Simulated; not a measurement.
# Fermi surface of MgAu (Pm-3m)

```xyz
2
Lattice="3.2715 0.0000 0.0000 0.0000 3.2715 0.0000 0.0000 0.0000 3.2715" Properties=species:S:1:pos:R:3 pbc="T T T"
Mg    1.6358    1.6358    1.6358
Au    0.0000    0.0000    0.0000
```

Computed, not measured; unless marked otherwise by r²SCAN, all-electron LAPW, scalar-relativistic. k mesh 12×12×12, fine mesh 16×16×16, Fermi-Dirac smearing of 0.050 eV, basis error target 1 meV/atom. The cell was relaxed by PAW under this functional.

Levels and slopes are solved on a 16×16×16 mesh, and each state is taken as quadratic over its cell.

**Question.** What is the density of states at the Fermi level, and which bare Sommerfeld coefficient follows?

**Answer.** N(E_F) = 0.266 states/eV/atom (both spins), so γ = (π²/3) k_B² N(E_F) = 0.626 mJ/(mol-atom K²) without electron-phonon or spin-fluctuation enhancement.

**Question.** What Drude plasma energy and σ/τ do the band velocities give?

**Answer.** (ħω_p,α)² = (e²/ε₀VN_k) Σ_nkσ (∂E/∂k_α)² δ(E − E_F) gives ħω_p = (9.01, 9.01, 9.01) eV along x, y, z, and σ/τ = ε₀ω_p² = 16.6×10²⁰ Ω⁻¹m⁻¹s⁻¹ along x. Weighted by the density of states, the mean Fermi speed is 1.39×10⁶ m/s; the surface has an area of 17.2 Å⁻² for each spin direction.

**Question.** Which bands cross the Fermi level, and what do they carry?

**Answer.** 

```tsv
band	filled part	N (states/eV/cell)	speed (10⁶ m/s)	5th to 95th percentile	area (Å⁻²)	filling
1	0.99	0.0318	1.19	0.49 to 1.69	0.883	nearly full
2	0.50	0.46	1.42	0.84 to 1.79	15.2	partly filled
3	0.01	0.0398	1.21	0.81 to 1.44	1.12	nearly empty
```

**Question.** Map the plane k₃ = 1/2 of the mesh: how many bands lie under the Fermi level at each point, counted from the least on the plane?

**Answer.** k₁ runs to the right and k₂ upwards, each from −½ to ½ with 0 in the middle (the axes needn't be at right angles):
```
0011122222221110
0111222222222111
0112222222222211
1122222222222221
3222222222222222
3222222222222222
3222222222222222
3222222222222222
3222222222222222
3222222222222222
3222222222222222
1122222222222221
0112222222222211
0111222222222111
0011122222221110
0000133333331000
```

**Question.** On PAW files the program sums the optical response inside the mesh cells, interband lines and its own Drude term. Where does ε₁ rise through zero (a sharp plasmon if ε₂ is small there), and how much light is reflected?

**Answer.** 

```
Fine mesh                         : 16, 16, 16
Window top                        : 30 eV
Line width                        : 0.2 eV
Drude damping                     : 0.1 eV
ε₁ rises through zero at x        : 7.65, 14.26 eV
ε₂ there x                        : 1.99, 1.41
Plasma energy (x, y, z)           : 9.002, 9.002, 9.002 eV
Reflectivity at 1 eV, x-polarised : 0.905
Reflectivity at 2 eV, x-polarised : 0.8675
Reflectivity at 3 eV, x-polarised : 0.8761
```

The plasma energy here is the program's own sum at the run's smearing; it differs from the value above by up to 0 %, through mesh and smearing.

**Question.** What does PAW give for the same cell?

**Answer.** N(E_F) = 0.266 states/eV/atom and ħω_p,x = 9.01 eV.

Caveats: no spin-orbit coupling on heavy atoms; filled d bands lie too high at this level, so their transitions start too early; these sums move with the mesh, by several per cent and more for small sheets; frozen-core PAW files fitted under PBE, their cores solved anew for the functional of the run.

Cost: of two timed runs behind this (r2SCAN band structure; inputs of 2 atoms), the shorter took 2.3 min of wall time and the longer 2.8 min, on one thread of Arm Neoverse V2. Launch command: `dft run input.yaml --threads 1 --pin off --max-ram 3072MiB --backend cpu --events-out ev --progress --plain --runs-dir out`. The hosts were shared, so the times are rough. The program was a development build.
